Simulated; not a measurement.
Crystal: LiHF2.

```
CELL_PARAMETERS angstrom
1.46698 0.84696 4.36669
-1.46698 0.84696 4.36669
0.00000 -1.69393 4.36669
ATOMIC_POSITIONS crystal
F 0.58670 0.58670 0.58670
F 0.41330 0.41330 0.41330
Li 0.00000 0.00000 0.00000
H 0.50000 0.50000 0.50000
```

The cell comes from a database or a generator and needn't be the stable form of this composition.

Base run:

* Program: an electronic-structure code
* Functional: PBE
* Potentials or basis: built-in PAW
* Cutoff: 420 eV (not typed: the program's choice for these potentials)
* k mesh: 11 × 11 × 11
* Occupations: gaussian, width 0.05 eV
* Spin: no spin polarisation

Its results: band gap on the k mesh 8.46 eV, indirect (least direct gap 8.66 eV); pressure 4.7 GPa; largest force 0.053 eV/Å.

Question: The run is repeated on the same cell with these changes: functional from PBE to PBEsol; occupations from gaussian, width 0.05 eV to gaussian, width 0.02 eV. What comes out?

Answer: Band gap on the k mesh 8.30 eV, indirect (least direct gap 8.50 eV); pressure 2.1 GPa; largest force 0.073 eV/Å.

Caveats: odd divisions of the mesh miss points on the zone boundary, where band edges often lie, so the gap on the mesh can be too wide; the PAW data sets come from PBE, with cores solved anew for the run's functional, which leaves a small shift of forces and pressure (some runs).

A k mesh can miss the band edges.

Wall times with 4 atoms in the input: PBE single point, 1.5 s; PBEsol single point, 2.2 s. They ran on 2 threads of Arm Neoverse V2. Launch command: `dft run input.yaml --threads 2 --pin off --max-ram 5632MiB --backend cpu --events-out ev --progress --plain --runs-dir out`. Each time covers all that its run computed. The hosts were shared, so the times are rough. The program was a development build.
